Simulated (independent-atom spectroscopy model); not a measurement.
## CsPb₂Cl₅: calculated X-ray and electron spectroscopy data

Density 4.982 g/cm³ (from a cell in the Crystallography Open Database); formula mass 725 g/mol; mass fractions Cs 18.3 %, Pb 57.2 %, Cl 24.5 %.

**X-ray fluorescence.** Calculated with the Sherman equation for a thick sample under monochromatic light: primary fluorescence only, ideal detector. Only a fixed set of main lines is modelled (Kα, Kβ; from Sc Lℓ, Lη, Lα, Lβ1-4,6,15, Lγ1-3; from Gd Mα and Mβ, which are rough), and Siegbahn partners within 80 eV are merged at their weighted mean. Lines under 1 keV or 0.3 % are left out.

Conditions: 30 keV photons, incidence 30°, take-off 60° from the surface.

| energy (keV) | assignment | relative intensity | depth (μm) |
| --- | --- | --- | --- |
| 2.347 | Pb Mα1,2 | 2.6 | 1.9 |
| 2.444 | Pb Mβ | 1.7 | 2.1 |
| 4.285 | Cs Lα1,2 | 0.40 | 2.1 |
| 9.184 | Pb Lℓ | 4.4 | 9.4 |
| 10.450 | Pb Lα2 | 11.1 | 12 |
| 10.551 | Pb Lα1 | 100.0 | 12 |
| 11.349 | Pb Lη | 2.0 | 14 |
| 12.142 | Pb Lβ6 | 1.9 | 16 |
| 12.307 | Pb Lβ4 | 10.6 | 17 |
| 12.614 | Pb Lβ1 | 88.7 | 17 |
| 12.620 | Pb Lβ2,15 | 29.7 | 17 |
| 12.794 | Pb Lβ3 | 12.4 | 18 |
| 14.765 | Pb Lγ1 | 15.6 | 15 |
| 15.097 | Pb Lγ2 | 2.6 | 16 |
| 15.216 | Pb Lγ3 | 2.6 | 13 |

The depth is the 1/e sampling depth of each line in this geometry.

**Photoelectron survey.** Simulated without chemical shifts from Dirac-Slater cross sections, dipole angular factors and TPP-2M paths; analyser transmission is flat. The TPP-2M gap parameter is set to 0, which shortens the paths if the solid is an insulator. At this photon energy non-dipole terms are ignored and TPP-2M is extrapolated. Listed are full shells bound by more than 14 eV, with kinetic energy above 150 eV and area above 1 % of the strongest (a doublet is listed only if both partners pass the cuts on binding and kinetic energy, and then whole if its stronger partner passes 1 %); Auger lines and the 2s levels of N, O and F are left out, and shallow levels are bands in real solids.

Conditions: photon energy 2984.3 eV, 90° between source and analyser.

```tsv
binding energy (eV)	assignment	relative intensity
18.0	Cl 3s	2.2
18.1	Pb 5d5/2	7.9
20.7	Pb 5d3/2	5.9
77.5	Cs 4d5/2	4.6
79.8	Cs 4d3/2	3.3
83.3	Pb 5p3/2	8.9
106.4	Pb 5p1/2	4.2
136.9	Pb 4f7/2	24.6
141.7	Pb 4f5/2	19.7
147.0	Pb 5s	3.9
161.3	Cs 4p3/2	6.9
172.4	Cs 4p1/2	3.6
200.0	Cl 2p3/2	7.2
202.0	Cl 2p1/2	3.7
232.3	Cs 4s	3.4
270.0	Cl 2s	19.2
412.2	Pb 4d5/2	59.9
434.3	Pb 4d3/2	42.8
643.5	Pb 4p3/2	38.7
726.6	Cs 3d5/2	24.4
740.5	Cs 3d3/2	17.3
761.9	Pb 4p1/2	16.3
891.8	Pb 4s	13.0
1003.0	Cs 3p3/2	25.7
1071.0	Cs 3p1/2	12.9
1211.0	Cs 3s	9.9
2484.0	Pb 3d5/2	100.0
2586.0	Pb 3d3/2	58.1
2822.0	Cl 1s	43.3
```

**X-ray optical constants.** Calculated from Henke scattering factors for independent atoms, n = 1 − δ + iβ; rough below about 100 eV and near edges. The attenuation length counts photoabsorption alone, and no critical angle is given where β exceeds 0.3 δ.

```tsv
hν (eV)	δ	β	attenuation length (μm)	critical angle (°)
91.84	2.276e-02	2.441e-02	0.0440	–
216	3.646e-03	4.432e-03	0.103	–
277	3.288e-03	3.460e-03	0.103	–
392.4	2.433e-03	1.980e-03	0.127	–
676.8	1.070e-03	5.560e-04	0.262	–
1400	3.473e-04	9.955e-05	0.708	1.51
6403.8	2.057e-05	2.956e-06	5.21	0.368
8047.8	1.312e-05	1.305e-06	9.40	0.294
9251.7	9.906e-06	7.884e-07	13.5	0.255
12500	5.278e-06	2.605e-07	30.3	0.186
```

The total electron density is 1.26 per Å³.

**Electron-excited X-ray lines.** Line intensities are computed for a thin foil, without absorption or detector efficiency. Only a fixed set of main lines is modelled (Kα, Kβ; from Sc Lℓ, Lη, Lα, Lβ1-4,6,15, Lγ1-3; from Gd Mα and Mβ, which are rough), and Siegbahn partners within 80 eV are merged at their weighted mean. Lines under 0.5 % are left out.

Conditions: 100 keV beam, spectrum up to 20 keV.

Peaks as energy (keV) (assignment, relative intensity): 2.347 (Pb Mα1,2, 67.7), 2.444 (Pb Mβ, 34.9), 2.622 (Cl Kα1,2, 100.0), 2.816 (Cl Kβ1,3, 8.1), 3.795 (Cs Lℓ, 0.71), 4.285 (Cs Lα1,2, 18.5), 4.620 (Cs Lβ1, 8.2), 4.690 (Cs Lβ3,4, 3.2), 4.935 (Cs Lβ2,15, 2.8), 5.281 (Cs Lγ1, 1.3), 5.549 (Cs Lγ2,3, 0.73), 9.184 (Pb Lℓ, 1.9), 10.450 (Pb Lα2, 3.6), 10.551 (Pb Lα1, 31.6), 12.307 (Pb Lβ4, 1.5), 12.614 (Pb Lβ1, 11.9), 12.620 (Pb Lβ2,15, 6.8), 12.794 (Pb Lβ3, 1.7), 14.765 (Pb Lγ1, 2.4).
